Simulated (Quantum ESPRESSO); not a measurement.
**AgBr in Quantum ESPRESSO: convergence with k mesh**

Crystal: AgBr.

```
CELL_PARAMETERS angstrom
0.00000 2.87015 2.87015
2.87015 0.00000 2.87015
2.87015 2.87015 0.00000
ATOMIC_POSITIONS crystal
Ag 0.00000 0.00000 0.00000
Br 0.50000 0.50000 0.50000
```

```yaml
Program: Quantum ESPRESSO 7.5
Task: single point
Functional: PBE
Potentials_or_basis: JTH 2.0 PBE
Cutoff: 490 eV
Density_cutoff: 2939 eV
k_mesh: 1 × 1 × 1
Occupations: cold, width 0.136 eV
Spin: no spin polarisation
```

These are the settings of the first run; the series varies k mesh, with any setting tied to it.

Hardware: 1 thread of Arm Neoverse V1 (shared host).

Q: The values tried are 1 × 1 × 1, 2 × 2 × 2, 4 × 4 × 4, 5 × 5 × 5, 6 × 6 × 6, 7 × 7 × 7, 8 × 8 × 8, 10 × 10 × 10, 11 × 11 × 11, loosest first. From which on does the energy stay within 1 meV/atom of the tightest run that finished?

A: From 6 × 6 × 6 on.

| k mesh | energy less the tightest run, at zero smearing (meV/atom) | pressure (GPa) | gap on the mesh (eV) | SCF cycles | CPU time (s) | peak memory (GiB) |
| --- | --- | --- | --- | --- | --- | --- |
| 1 × 1 × 1 | 2095.42 | 9.71 | 1.514 | 9 | 6.1 | 0.09 |
| 2 × 2 × 2 | 528.17 | 9.80 | 0.546 | 8 | 6.1 | 0.09 |
| 4 × 4 × 4 | 13.04 | 2.71 | 0.660 | 9 | 8.1 | 0.09 |
| 5 × 5 × 5 | 2.60 | 2.47 | 0.805 | 8 | 8 | 0.09 |
| 6 × 6 × 6 | 0.85 | 2.43 | 0.666 | 8 | 9.5 | 0.1 |
| 7 × 7 × 7 | 0.20 | 2.41 | 0.739 | 8 | 11 | 0.1 |
| 8 × 8 × 8 | 0.11 | 2.41 | 0.666 | 8 | 13 | 0.1 |
| 10 × 10 × 10 | 0.02 | 2.41 | 0.666 | 8 | 18 | 0.1 |
| 11 × 11 × 11 | 0.00 | 2.41 | 0.696 | 8 | 20 | 0.11 |

Against the tightest run, the pressure stays within 0.1 GPa from 5 × 5 × 5 on. Not settled before the last step: the gap on the mesh (to 0.01 eV). Meshes of other sizes hit other points, so gaps and Fermi surfaces needn't settle smoothly. The tightest run that finished is the yardstick and may itself not be fully converged.

Caveat, for the tightest run too: the cutoff is low for these files, which shifts pressure and relaxed volume; this smearing can shift energies of a crystal with a gap; an odd mesh through Γ misses points on the zone boundary, where band edges often lie.
